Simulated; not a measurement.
Task: densities of the highest filled and lowest empty bands of AgBrO₃, space group R3m, with the program, Python API. Give the script and its output. Use: PBEsol, PAW, cutoff 380 eV, 3×3×3 k-points, fixed occupations.

```yaml
crystal:
  lattice:
    - [2.80609, 1.62010, 2.83262]
    - [-2.80609, 1.62010, 2.83262]
    - [0.00000, -3.24019, 2.83262]
  atoms:
    - { symbol: Ag, position: [0.95935, 0.95935, 0.95935] }
    - { symbol: Br, position: [0.49305, 0.49305, 0.49305] }
    - { symbol: O, position: [0.09718, 0.56759, 0.56759] }
    - { symbol: O, position: [0.56759, 0.56759, 0.09718] }
    - { symbol: O, position: [0.56759, 0.09718, 0.56759] }
```

The script, `agbro3_partial.py`:
```python
from dataclasses import dataclass
import itertools

import dft as az
from ase import Atoms
import numpy as np


@dataclass
class Settings:
    xc: str = 'pbesol'
    cutoff_ev: int = 380
    k_length: int = 12
    mixing_beta: float = 0.5
    tolerance: float = 1e-08
    filling: str = 'fixed'


opts = Settings()


def main() -> None:
    atoms = Atoms(
        ['Ag', 'Br', 'O', 'O', 'O'],
        scaled_positions=[
            (0.959355, 0.959355, 0.959355),
            (0.493045, 0.493045, 0.493045),
            (0.097181, 0.567592, 0.567592),
            (0.567592, 0.567592, 0.097181),
            (0.567592, 0.097181, 0.567592),
        ],
        cell=[
            (2.806091, 1.620097, 2.832625),
            (-2.806091, 1.620097, 2.832625),
            (0.0, -3.240195, 2.832625),
        ],
        pbc=True,
    )
    crystal = az.Crystal.from_ase(atoms)

    calculation = (
        crystal.calculation()
        .functional(opts.xc)
        .basis(opts.cutoff_ev, density_ratio=8)
        .kpoints(length=opts.k_length)
        .mixing('msr1', beta=opts.mixing_beta)
        .scf(tolerance=opts.tolerance)
        .occupations(opts.filling)
        .band_densities([('v1', 'v1'), ('c1', 'c1')])
    )
    session = calculation.session()
    planned = session.plan(threads=1)
    done = planned.execute()
    r = done.report
    cell = np.asarray(done.lattice.cell_ang)
    for names, window in zip([('v1', 'v1'), ('c1', 'c1')], done.band_densities().windows):
        density = window.outcome.density
        rho = density.channels[0].density_e_per_ang3
        axes = density.fft_grid_basis @ cell
        points = np.stack(np.meshgrid(*(np.arange(n) / n for n in rho.shape), indexing='ij'), axis=-1)
        print('bands', names, 'electrons', np.round(window.outcome.n_electrons, 3), 'peak', round(float(rho.max()), 3), 'e/A^3')
        for index, site in enumerate(done.lattice.sites):
            offset = points - np.asarray(site.position_ang) @ np.linalg.inv(axes)
            offset -= np.round(offset)
            distance = np.min([np.linalg.norm((offset + image) @ axes, axis=-1) for image in itertools.product((-1, 0, 1), repeat=3)], axis=0)
            print(f'   {index} {site.symbol:2s} {100 * rho[distance < 1.2].sum() / rho.sum():5.1f} % within 1.2 A')


if __name__ == '__main__':
    main()
```

Output of `python agbro3_partial.py`:
```text
DeckWarning: basis.ecutwfc = 380 eV is below the records' recommended 420 eV, and the density's cutoff is lower with it unless basis.ecutrho_ratio is high enough to keep the records' density cutoff: compare with a run at a higher cutoff
bands ('v1', 'v1') electrons [2.] peak 1.122 e/A^3
   0 Ag  56.7 % within 1.2 A
   1 Br   2.3 % within 1.2 A
   2 O   12.6 % within 1.2 A
   3 O   12.6 % within 1.2 A
   4 O   12.6 % within 1.2 A
bands ('c1', 'c1') electrons [2.] peak 0.527 e/A^3
   0 Ag  15.7 % within 1.2 A
   1 Br  16.1 % within 1.2 A
   2 O   11.4 % within 1.2 A
   3 O   11.4 % within 1.2 A
   4 O   11.4 % within 1.2 A
```
(Warnings from the package without file and line.)

What to keep in mind:
- These settings explore the input space; cutoff and mesh may be short of convergence.
- The cutoff lies under the one recommended for these potentials.
- The k-point mesh is coarse, and energy and stress weren't tested for convergence.
- This cell is a computed structure, which may not be the phase found in nature.
- The windows are summed over all k-points with every state counted as full, the empty ones too; where a window cuts a degenerate level its bands share the weight. Values near the nuclei depend on the potentials. Spheres that overlap count density twice, so shares are no populations.
- Finished in 2.7 s on 1 thread of Intel(R) Xeon(R) Platinum 8488C (Sapphire Rapids), with other jobs on the host, peak memory 0.42 GiB.

(Lines on the test bed's own set-up are left out of the output.)
